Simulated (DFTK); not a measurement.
# SbAs (R3m) in DFTK: single point with HSE06

Aim: the single point of SbAs with HSE06.

Everything below comes from runs of DFTK 0.8.2. Logs are shortened: lines on timing, memory, paths and dates and some standing lists are left out, and cuts for length are marked.

## 1. The structure

The structure is trigonal, space group R3m (No. 160). Conventional cell: a = 4.065 Å, b = 4.065 Å, c = 11.150 Å, α = 90.00°, β = 90.00°, γ = 120.00°. Sb (site symmetry 3m) has 3 As at 2.73 Å as nearest neighbours. Around As (site symmetry 3m) lie 3 Sb at 2.73 Å.

The cell is a database's computed one.

## 2. Single point, HSE06

The input, run.jl:

```julia
using DFTK
using PseudoPotentialData
using Unitful, UnitfulAtomic
using LinearAlgebra, Printf
include("save.jl")
disable_threading()

lines     = readlines("SbAs.xyz")
cell_ang  = reshape(parse.(Float64, split(match(r"Lattice=\"([^\"]+)\"", lines[2])[1])), 3, 3)
lattice   = austrip(1u"Å") * cell_ang
symbols   = [Symbol(split(l)[1]) for l in lines[3:end]]
positions = [round.(cell_ang \ parse.(Float64, split(l)[2:4]); digits=9) for l in lines[3:end]]
pseudopotentials = Dict(:As => "As.upf", :Sb => "Sb.upf")
elements = Dict(s => ElementPsp(s, pseudopotentials; rcut=10.0) for s in unique(symbols))
atoms    = [elements[s] for s in symbols]

build_model(lattice, positions; symmetries=false) =
    model_DFT(lattice, atoms, positions;
              functionals=HSE(),
              temperature=austrip(0.05u"eV"),
              smearing=Smearing.FermiDirac(),
              symmetries)
Ecut  = 35.0  # hartree
kgrid = [2, 2, 2]
tol   = 1e-5
to_GPa = ustrip(uconvert(u"GPa", 1u"hartree/bohr^3"))

model = build_model(lattice, positions)
basis = PlaneWaveBasis(model; Ecut, kgrid, use_symmetries_for_kpoint_reduction=false)
display(basis)
# start from PBE orbitals
model_pbe  = model_DFT(model.lattice, atoms, model.positions; functionals=PBE(), model.temperature, model.smearing, symmetries=false)
basis_pbe  = PlaneWaveBasis(model_pbe; Ecut, kgrid, basis.fft_size, use_symmetries_for_kpoint_reduction=false)
scfres_pbe = self_consistent_field(basis_pbe; tol=1e-4, nbandsalg=AdaptiveBands(model_pbe; n_bands_converge=15))
scfres = self_consistent_field(basis;
                               tol,
                               nbandsalg=AdaptiveBands(model; n_bands_converge=15),
                               scfres_pbe.ρ,
                               scfres_pbe.ψ,
                               scfres_pbe.occupation,
                               scfres_pbe.eigenvalues,
                               solver=ScfDampingSolver(),
                               exxalg=AceExx(; sketch_with_extra_orbitals=true))
display(scfres.energies)
@printf "Fermi level: %.6f eV\n" ustrip(auconvert(u"eV", something(scfres.εF, NaN)))
forces = compute_forces_cart(scfres)
println("Forces (eV/Å)")
for (s, f) in zip(symbols, forces)
    @printf "%-3s %12.6f %12.6f %12.6f\n" s ustrip.(auconvert.(u"eV/Å", f))...
end
println("Levels at the first k-point (eV): ", round.(ustrip.(auconvert.(u"eV", scfres.eigenvalues[1][1:scfres.n_bands_converge])); digits=4))
save_scf!(scfres; forces)
```

The input, SbAs.xyz:

```xyz
2
Lattice="2.0327141219 1.1735880455 3.7165943000 -2.0327141219 1.1735880455 3.7165943000 0.0000000000 -2.3471760909 3.7165943000" Properties=species:S:1:pos:R:3 pbc="T T T"
Sb     0.0000000000      0.0000000001      8.5953853658
As     0.0000000000      0.0000000000      2.5544198338
```

Potentials or basis: SG15 1.2 (PBE).

The run is started by

```sh
$ julia --threads=1 run.jl  # save.jl only writes the numbers to a file and isn't shown; printed stress counts tension as positive; times include loading and compiling
```

The log of the run:

```text
PlaneWaveBasis discretization:

    Ecut                 : 35.0 Ha
    fft_size             : (48, 48, 48), 110592 total points
    kgrid                : MonkhorstPack([2, 2, 2])
    num.   red. kpoints  : 8
    num. irred. kpoints  : 8

    Discretized Model(hyb_gga_xc_hse06, 3D):
        lattice (in Bohr)    : [3.84127   , -3.84127  , 0         ]
                               [2.21776   , 2.21776   , -4.43552  ]
                               [7.02335   , 7.02335   , 7.02335   ]
        unit cell volume     : 358.99 Bohr³

        atoms                : AsSb
        atom potentials      : ElementPsp(:Sb, "Sb.upf")
                               ElementPsp(:As, "As.upf")

        num. electrons       : 20
        spin polarization    : none
        temperature          : 0.0018375 Ha
        smearing             : DFTK.Smearing.FermiDirac()

        terms                : Kinetic()
                               AtomicLocal()
                               AtomicNonlocal()
                               Ewald(nothing)
                               PspCorrection()
                               Hartree()
                               Xc(hyb_gga_xc_hse06)
                               ExactExchange(0.25, ShortRangeCoulomb{Float64}(0.11))
                               Entropy()
n     Energy            log10(ΔE)   log10(Δρ)   Diag   Δtime
---   ---------------   ---------   ---------   ----   ------
  1   -76.79755723393                   -1.07    8.9    2.50s
  2   -76.81525915042       -1.75       -1.47    1.0    1.58s
  3   -76.81625458733       -3.00       -2.02    3.0    1.58s
  4   -76.81631838590       -4.20       -2.61    2.4    770ms
  5   -76.81632467050       -5.20       -3.18    2.6    1.50s
  6   -76.81632508851       -6.38       -3.79    3.4    1.51s
  7   -76.81632512475       -7.44       -4.43    2.6    918ms
n     Energy            log10(ΔE)   log10(Δρ)   Diag   Δtime
---   ---------------   ---------   ---------   ----   ------
  1   -76.55601309667                   -1.45    1.0    66.9s
  2   -76.55655419847       -3.27       -1.62    1.0    88.1s
  3   -76.55765404342       -2.96       -2.02    8.9    88.9s
  4   -76.55779709530       -3.84       -2.31    8.9    88.8s
  5   -76.55780645906       -5.03       -2.52    8.5    88.3s
  6   -76.55782241644       -4.80       -2.92    8.9    88.5s
  7   -76.55782585904       -5.46       -3.41    8.8    87.6s
  8   -76.55782590584       -7.33       -3.55    7.0    87.4s
  9   -76.55782607522       -6.77       -3.85    8.0    87.3s
 10   -76.55782615078       -7.12       -4.14    9.2    86.7s
 11   -76.55782615931       -8.07       -4.24    7.9    87.4s
 12   -76.55782616181       -8.60       -4.46    7.6    87.9s
 13   -76.55782616315       -8.87       -4.75    7.8    87.4s
 14   -76.55782616335       -9.70       -5.04    7.0    86.9s
Energy breakdown (in Ha):
    Kinetic             34.5772066
    AtomicLocal         -49.7959804
    AtomicNonlocal      -13.8799059
    Ewald               -57.6121547
    PspCorrection       2.8062770
    Hartree             16.6112071
    Xc                  -7.6439932
    ExactExchange       -1.6204706
    Entropy             -0.0000121

    total               -76.557826163348
Fermi level: 5.633407 eV
Forces (eV/Å)
Sb      0.000001     0.000001     2.714659
As     -0.000000    -0.000000    -2.714673
Levels at the first k-point (eV): [-23.8993, -23.8993, -23.8017, -23.8017, -23.7625, -9.1983, -0.3581, 3.1689, 3.6643, 3.6643, 8.3891, 9.3038, 9.3038, 12.8103, 12.8103]
```

Wall time 21 min (1 thread of Intel Xeon 6975P-C (Granite Rapids), shared host); peak memory 2.1 GiB.

Results:

```
Free energy            : -2083.2446 eV
Largest force          : 2.715 eV/Å
Band gap on the k mesh : 0.71 eV, indirect (least direct gap 0.86 eV)
```

Forces in eV/Å, atoms in the order of the input:
```
Sb   0.000  0.000  2.715
As   0.000  0.000 -2.715
```

Levels at points of the mesh, in eV from the valence-band top:
```csv
k point,band 6,band 7,band 8,band 9,band 10,band 11,band 12,band 13,band 14,band 15
"(0.00, 0.00, 0.00)",-14.50,-5.66,-2.14,-1.64,-1.64,3.08,4.00,4.00,7.51,7.51
"(-0.50, 0.00, 0.00)",-12.14,-10.36,-2.22,-2.13,-0.15,0.71,1.55,2.03,9.30,10.07
"(0.00, -0.50, 0.00)",-12.14,-10.36,-2.22,-2.13,-0.15,0.71,1.55,2.03,9.30,10.07
"(-0.50, -0.50, 0.00)",-12.00,-8.91,-5.55,-3.79,-3.61,2.86,6.21,7.19,7.97,11.39
"(0.00, 0.00, -0.50)",-12.14,-10.36,-2.22,-2.13,-0.15,0.71,1.55,2.03,9.30,10.07
"(-0.50, 0.00, -0.50)",-12.00,-8.91,-5.55,-3.79,-3.61,2.86,6.21,7.19,7.97,11.39
"(0.00, -0.50, -0.50)",-12.00,-8.91,-5.55,-3.79,-3.61,2.86,6.21,7.19,7.97,11.39
"(-0.50, -0.50, -0.50)",-13.12,-9.78,-1.25,-1.25,0.00,1.64,1.64,2.37,8.67,11.24
```

Caveat: the k mesh is coarse (spacing up to 0.94 Å⁻¹), so the values aren't converged, least of all with exact exchange; this program's HSE differs a little from the usual definition; the potentials were made for another functional, which shifts forces and pressure; spin-orbit coupling is left out, which moves the levels of the heavy elements. A k mesh can miss the band edges.
